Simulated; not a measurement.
Crystal: YHSe.

```
CELL_PARAMETERS angstrom
3.84093 0.00000 0.00000
-1.92047 3.32634 0.00000
0.00000 0.00000 3.91555
ATOMIC_POSITIONS crystal
Y 0.00000 0.00000 0.00000
Se 0.66667 0.33333 0.50000
H 0.33333 0.66667 0.00000
```

The cell comes from a database or a generator and needn't be the stable form of this composition.

Base run:

```yaml
Program: an electronic-structure code
Functional: PBE0
Potentials_or_basis: built-in PAW
Cutoff: 420 eV
Density_cutoff: 1680 eV
k_mesh: 5 × 5 × 4
Occupations: fermi-dirac, width 0.05 eV
Spin: no spin polarisation
```

Its results: band gap on the k mesh 2.94 eV, indirect (least direct gap 3.39 eV).

Q: After a change of settings the same cell gave: band gap on the k mesh 3.29 eV, indirect (least direct gap 3.70 eV). Which change was it?
A. functional from PBE0 to HSE06
B. functional from PBE0 to r2SCAN0; cutoff from 420 eV to 500 eV; density cutoff from 1680 eV to 2000 eV
C. functional from PBE0 to PBEsol
D. functional from PBE0 to r2SCAN; cutoff from 420 eV to 500 eV; density cutoff from 1680 eV to 2000 eV

A: B.

Not every run made on this cell is shown here.

Cost: 6 timed runs behind this (inputs of 3 atoms) needed 3.9 s to 3.5 min of wall time each (median 88 s), on 2 threads of Arm Neoverse V1. Among them: PBEsol band structure, 3.9 s; r2SCAN0 band structure, 3.5 min. This isn't a like-for-like benchmark. The hosts were shared, and the program was a development build.
